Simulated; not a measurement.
# TiPt: pressure up to the limit of the methods, part 2 of 2

How does TiPt answer strong compression? The runs shown use PAW. Its runs: atoms relaxed at the given volume (PAW); volume scaled by 1 (PAW); atoms relaxed at 0.75 of the volume (PAW); volume scaled by 0.75 (PAW); atoms relaxed at 0.7 of the volume (PAW); volume scaled by 0.7 (PAW); atoms relaxed at 0.5 of the volume (PAW); volume scaled by 0.5 (PAW).

DFT PBE; a Materials Project cell. The steps go on from the part before.

### 8 Atoms relaxed at 0.5 of the volume, PAW

input.yaml reads:

```yaml
crystal:
  lattice:
    - [2.5234160508, 0.0, 0.0]
    - [0.0, 2.5234160508, 0.0]
    - [0.0, 0.0, 2.5234160508]
  atoms:
    - { symbol: Ti, position: [0.5, 0.5, 0.5] }
    - { symbol: Pt, position: [0.0, 0.0, 0.0] }
kpoints:
  mp_grid: { grid: [11, 11, 11] }
scf:
  occupations: { method: fermi_dirac, width: 0.05 }
hamiltonian:
  xc: pbe
  pseudopotentials: { kind: paw }
output:
  forces: true
  stress: true
  write_density: true
  write_potential: true
  elf: true
  volumetric_format: npy
relax:
  f_tol: 0.01
  max_steps: 30
```

Command:

```console
$ dft run input.yaml --threads 1 --pin off --max-ram 2048MiB --backend cpu --events-out ev --progress --plain --runs-dir out
```

The log of the run, cut to the lines that bear on the results:

```text
Warning: output.stress: scf.convergence.dr2_threshold = 1e-7 eV (the SCF's general default) is looser than the 2e-10 eV advised for a printed stress (1e-10 eV for each atom of the cell: 2). What an SCF threshold leaves in a stress goes as its square root, and in the free energy as the [...]
Pseudopotentials: kind: paw
Pseudopotential: Ti, paw, valence charge 12, recommended cutoff 420 eV (normal)
Pseudopotential: Pt, paw, valence charge 18, recommended cutoff 420 eV (normal)
Functional definition: PBE
[...]
Crystal: 2 atoms, lattice volume = 16.068 Å³
Basis set: ecut = 420 eV, 305 PW (Γ), exchange–correlation on 36×36×36 points (8 copies of the dense FFT grid, shifted against one another)
Bands: 19, of which v1, the nominal top of the filled ones, is band 15 counted from 1 (14 counted from 0)
Symmetry: 48 space group operations
Space group: Pm-3m (ITA 221), of the structure as read, at distance tolerance 2.5e-5 Å
k-points: 56 of 1331
[...]
NSCF: frozen V_eff on 56 k-points
[...]
SCF converged after 7 iterations
Free energy (F): -15008.967550 eV
[...]
E sigma→0 (E₀):  -15008.961304 eV
Entropy (-TS):   -0.012493 eV (-6.246 meV/atom)
Fermi energy:    40.902368 eV
[...]
--- Forces (eV/Å), atoms counted from 1 ---
  atom   1  Ti     0.00000000    -0.00000000     0.00000000
  atom   2  Pt    -0.00000000     0.00000000    -0.00000000
[...]
--- Stress (GPa, compression-positive) ---
      550.958583       0.000000       0.000000
        0.000000     550.958583       0.000000
        0.000000       0.000000     550.958583
  P = ⅓ Tr σ = 550.9586 GPa (5509.586 kbar)
--- Band table (eV; the first three rows and the last of 56) ---
  k-point 0: bands = ["-61.1819", "-16.3583", "-15.5049", "-15.5049", "-15.5049", "7.9435", "7.9435", "7.9435", "26.8545", "26.8545", "28.3288", "34.4025", "34.4025", "34.4025", "41.7283", "41.7283", "46.2544", "46.2544", "46.2544"]
[...]
--- Relaxed structure (1 steps of the walk, 1 accepted, 0 SCFs on fresh bases) ---
  F+E_penalty+E_count = -15008.96755036 eV   max|allowed force component| = 1.288e-28 eV/Å
  atoms:
    - { symbol: Ti, position: [0.49999999999999994, 0.49999999999999994, 0.49999999999999994] }
    - { symbol: Pt, position: [0.0, 0.0, 0.0] }
```

It took 1.1 s on 1 thread of AMD EPYC 9R45 (Zen 5), shared host; peak memory 0.38 GiB.

Symmetry fixes every atom, so the forces vanish and nothing can move.

This run gives: pressure 550.96 GPa; no gap.

### 9 Volume scaled by 0.5, PAW

Edit input.yaml of step 8 so:

```diff
@@ -10,2 +10,13 @@
   mp_grid: { grid: [11, 11, 11] }
+  band_path:
+    path:
+      - [0.0, 0.0, 0.0]
+      - [0.0, 0.5, 0.0]
+      - [0.5, 0.5, 0.0]
+      - [0.0, 0.0, 0.0]
+      - [0.5, 0.5, 0.5]
+      - [0.0, 0.5, 0.0]
+      - [0.5, 0.5, 0.5]
+      - [0.5, 0.5, 0.0]
+    npoints: 6
 scf:
@@ -18,2 +29,4 @@
   stress: true
+  eigenvalues: true
+  populations: true
   write_density: true
@@ -22,4 +35 @@
   volumetric_format: npy
-relax:
-  f_tol: 0.01
-  max_steps: 30
```

Command:

```console
$ dft run input.yaml --threads 1 --pin off --max-ram 2048MiB --backend cpu --events-out ev --progress --plain --runs-dir out
```

The log of the run, cut to the lines that bear on the results:

```text
[...]
Pseudopotentials: kind: paw
Pseudopotential: Ti, paw, valence charge 12, recommended cutoff 420 eV (normal)
Pseudopotential: Pt, paw, valence charge 18, recommended cutoff 420 eV (normal)
Functional definition: PBE
[...]
Crystal: 2 atoms, lattice volume = 16.068 Å³
Basis set: ecut = 420 eV, 305 PW (Γ), exchange–correlation on 36×36×36 points (8 copies of the dense FFT grid, shifted against one another)
Bands: 19, of which v1, the nominal top of the filled ones, is band 15 counted from 1 (14 counted from 0)
Symmetry: 48 space group operations
Space group: Pm-3m (ITA 221), of the structure as read, at distance tolerance 2.5e-5 Å
k-points: 56 of 1331
[...]
SCF iter   1: F=—  HF=-15009.653618 eV  |F-HF|=—  |Δ(HF+E_count)|=         —  Δρ=1.17e-1  dr2=2.91e0  ethr=1.77e-3  ⟨swp⟩=5.5  Hψ=4637  notcnv=0
[...]
NSCF: frozen V_eff on 43 k-points
SCF converged after 7 iterations
Free energy (F): -15008.967550 eV
[...]
E sigma→0 (E₀):  -15008.961304 eV
Entropy (-TS):   -0.012493 eV (-6.246 meV/atom)
Fermi energy:    40.902368 eV
[...]
--- Forces (eV/Å), atoms counted from 1 ---
  atom   1  Ti     0.00000000    -0.00000000     0.00000000
  atom   2  Pt    -0.00000000    -0.00000000     0.00000000
[...]
--- Stress (GPa, compression-positive) ---
      550.958578       0.000000       0.000000
        0.000000     550.958578       0.000000
        0.000000       0.000000     550.958578
  P = ⅓ Tr σ = 550.9586 GPa (5509.586 kbar)
--- Band table (eV; the first three rows and the last of 56) ---
  k-point 0: bands = ["-61.1819", "-16.3583", "-15.5049", "-15.5049", "-15.5049", "7.9435", "7.9435", "7.9435", "26.8545", "26.8545", "28.3288", "34.4025", "34.4025", "34.4025", "41.7283", "41.7283", "46.2544", "46.2544", "46.2544"]
[...]
--- Löwdin populations: 2 sites ---
  site symbol       q [e]
     0     Ti     12.4310
     1     Pt     17.3774
  spilling = 0.006385 (of n_electrons = 30.000000)
```

It took 1.2 s on 1 thread of AMD EPYC 9R45 (Zen 5), shared host; peak memory 0.35 GiB.

Result: pressure 550.96 GPa; no gap.

At the corners of the path (eV, zero at the Fermi level):

```tsv
point	band 12	band 13	band 14	band 15	band 16	band 17	band 18
Γ	-6.50	-6.50	-6.50	0.83	0.83	5.35	5.35
X	-6.71	-5.27	-4.98	-4.82	-0.79	-0.79	1.39
M	-9.93	-2.15	-0.73	1.99	2.40	2.40	4.55
Γ	-6.50	-6.50	-6.50	0.83	0.83	5.35	5.35
R	-4.48	-4.48	-4.48	-1.89	-1.89	4.82	4.82
X	-6.71	-5.27	-4.98	-4.82	-0.79	-0.79	1.39
R	-4.48	-4.48	-4.48	-1.89	-1.89	4.82	4.82
M	-9.93	-2.15	-0.73	1.99	2.40	2.40	4.55
```

Density in a lattice plane of the grid's cell (edges 2.52 and 2.52 Å, at 0.000 of the third edge), which holds Pt.

Ten even steps from '0' (0.45 e/Å³) to '9' (12.42 e/Å³):
```
998764321000000012346789
887654211000000011245678
766543210000000001234566
554432100000000000123445
333221000000000000012233
111110000000000000001111
110000000000000000000001
000000000000000000000000
000000000000000000000000
000000000000000000000000
000000000000000000000000
000000000000000000000000
110000000000000000000001
111110000000000000001111
333221000000000000012233
554432100000000000123445
766543210000000001234566
887654211000000011245678
998764321000000012346789
999765321000000012356799
```
Columns run along the first of these edges and rows up along the second, over one cell in 24 and 20 even steps from the bottom left corner. Atoms in the plane (fractional): Pt at (0.00, 0.00).

ELF in the same plane.

Ten even steps from '0' (0.23) to '9' (0.69):
```
999998643212221234689999
999987643222222234678999
999886542222222224568899
888765432222222223456788
666554322222222222345566
444333222221112222233344
222222222111111122222222
111122221100000112222111
112222221000000012222221
122222221000000012222222
112222221000000012222221
111122221100000112222111
222222222111111122222222
444333222221112222233344
666554322222222222345566
888765432222222223456788
999886542222222224568899
999987643222222234678999
999998643212221234689999
999998653211111235689999
```
Columns run along the first of these edges and rows up along the second, over one cell in 24 and 20 even steps from the bottom left corner. Atoms in the plane (fractional): Pt at (0.00, 0.00).

Both are smooth fields of the valence electrons: close to the nuclei they are not physical.

### 10 The series in one table

```
method  volume over the first  volume (Å³/atom)  pressure (GPa)  SCF cycles, all passes   time
   PAW                      1            16.068           -0.01                       6  1.3 s
   PAW                   0.75            12.051           99.73                       6  1.1 s
   PAW                    0.7            11.248          142.98                       6  1.2 s
   PAW                    0.5             8.034          550.96                       7  1.2 s
```

### 11 What came out

What follows sums up all 2 parts.

```
                                  quantity      value
         PAW pressure at 0.5 of the volume  551.0 GPa
fitted bulk modulus at zero pressure (PAW)    194 GPa
                   its pressure derivative       4.03
```

In words: By PAW the pressure climbs to 551 GPa at 0.5 of the first volume. One third-order Birch-Murnaghan curve follows these points (B₀ = 194 GPa, B′ = 4.03, misfit at most 0.35 GPa). A fit over so wide a range leans to the high pressures, so B₀ can be off by several per cent. No all-electron run checks these rows here, and frozen cores can fail under such compression. The ions are at rest, and the electrons smeared by 0.05 eV. Spin-orbit coupling is left out, though the cell holds Pt; in elements this heavy it can shift bands and gaps by tenths of an eV.
